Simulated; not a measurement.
Runs of the program on MnPt. Symmetry: P4/mmm, No. 123, tetragonal system. Conventional cell: a = 2.830 Å, b = 2.830 Å, c = 3.660 Å, α = 90.00°, β = 90.00°, γ = 90.00°. Around Pt (site symmetry 4/mmm) lie 8 Mn at 2.71 Å and 4 Pt at 2.83 Å. Mn (site symmetry 4/mmm) has 8 Pt at 2.71 Å and 4 Mn at 2.83 Å as nearest neighbours.

```tsv
level	gap on the mesh (eV)	pressure (GPa)	moment (μB)	relaxed volume (Å³/atom)
PBEsol+D4	none	0.0	4.29	14.21
RPBE+D4	none	0.0	4.43	(b)
BLYP+D3(BJ)	none	0.0	(c)	14.77
RPBE+D3(BJ)	none	0.0	3.76	12.90
revPBE+D4	none	0.0	4.43	(a)
```

Alike in all rows: task relaxation of cell and atoms; potentials or basis built-in PAW; spin collinear, ferromagnetic start; cell relaxed; k mesh 9 × 9 × 7; cutoff (eV) 420; smearing fermi-dirac 0.05 eV.

Task: Fill in the values left out.

Result: (a) 14.73; (b) 14.74; (c) 4.34.

Caveats: the plane-wave basis is chosen anew once the cell has moved, so the energies of steps on either side of that aren't comparable; pairwise dispersion overbinds metals, which lowers pressure and volume; the PAW data sets come from PBE, with cores solved anew for the run's functional, which leaves a small shift of forces and pressure; the volume moved by -12 % from the deposited cell, more than functionals usually miss (some runs).

A k mesh can miss the band edges, and the runs leave out spin-orbit coupling on Pt.

A gap of «none» marks a metal or a gap under the smearing width.

Runs at the PBE level aren't shown here.

Wall-clock times with 2 atoms in the input: BLYP+D3(BJ) cell relaxation, 29 s; RPBE+D3(BJ) cell relaxation, 45 s; RPBE+D4 cell relaxation, 63 s; revPBE+D4 cell relaxation, 69 s; PBEsol+D4 cell relaxation, 83 s. They ran on 2 threads of AMD EPYC (Zen 3) or Intel Xeon at 2.7 GHz. This isn't a like-for-like benchmark. The hosts were shared with other jobs. The program was a development build.
